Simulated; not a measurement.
This script makes an equation of state with a fit of CsCaH3, space group Pm-3m with the Python package of the program (0.2.0).

`run_eos.py`
```python
"""Energy against volume for CsCaH3, with a fit."""

import warnings

import dft as az
from ase.eos import EquationOfState
from ase.units import GPa
import numpy as np

FUNCTIONAL = "pbe"
OCCUPATIONS = "Fixed"
CUTOFF = 470
KMESH = (4, 4, 4)

vectors0 = np.array([
    [4.621186, 0.0, 0.0],
    [0.0, 4.621186, 0.0],
    [0.0, 0.0, 4.621186],
])
sites = [
    ("Cs", [0.0, 0.0, 0.0]),
    ("Ca", [0.5, 0.5, 0.5]),
    ("H", [0.5, 0.0, 0.5]),
    ("H", [0.0, 0.5, 0.5]),
    ("H", [0.5, 0.5, 0.0]),
]


def build(cell):
    crystal = az.Crystal(lattice=az.Lattice.of(cell))
    for symbol, position in sites:
        crystal = crystal.atom(symbol, position)
    return crystal


def main() -> None:
    warnings.simplefilter("ignore", az.DeckWarning)

    # uniform scaling of the cell
    volumes, energies = [], []
    for scale in np.linspace(0.94, 1.06, 7):
        cell = vectors0 * scale ** (1 / 3)
        base = (
            build(cell).calculation()
            .functional(FUNCTIONAL)
            .occupations(OCCUPATIONS)
            .basis(CUTOFF)  # cutoff of the orbital basis
            .kpoints(*KMESH)  # symmetry reduces this mesh to its irreducible points
        )
        data = base.run(threads=1, pin="off").report
        volumes.append(abs(np.linalg.det(cell)) / len(sites))
        energies.append(data["free_energy_ev"] / len(sites))
        print(f"V = {volumes[-1]:8.4f} A^3/atom  F = {energies[-1]:.5f} eV/atom")

    eos = EquationOfState(volumes, energies, eos="sj")
    v0, e0, bulk = eos.fit()
    print(f"V0 = {v0:.4f} A^3/atom, E0 = {e0:.5f} eV/atom, B = {bulk / GPa:.1f} GPa")


if __name__ == "__main__":
    main()
```

Its results, one of them left out:

| V (Å³/atom) | F less the lowest row shown (meV/atom) |
| --- | --- |
| 18.553 | 6.01 |
| 18.948 | 2.66 |
| 19.343 | 0.69 |
| 19.737 | 0.00 |
| 20.132 | 0.46 |
| 20.527 | ? |
| 20.922 | 4.41 |

What is the missing energy at 20.527 Å³ an atom?

A third-order Birch-Murnaghan fit, E = E0 + (9 V0 B0 / 16) [(t - 1)³ B' + (t - 1)² (6 - 4t)] with t = (V0/V)^(2/3), through the 6 rows shown gives V0 = 19.772 Å³, B0 = 23.2 GPa, B' = 3.81 and E0 = -0.01 meV. At V = 20.527 Å³, t = 0.97533, and the fit interpolates to 1.96 meV. The run gave 1.96 meV, a miss of 0.00 meV.

The structure comes from a database of computed cells and needn't be a stable or known phase. Hardware and time: 7.6 s on 1 thread of Arm Neoverse V1, with other jobs on the host, peak memory 0.39 GiB.
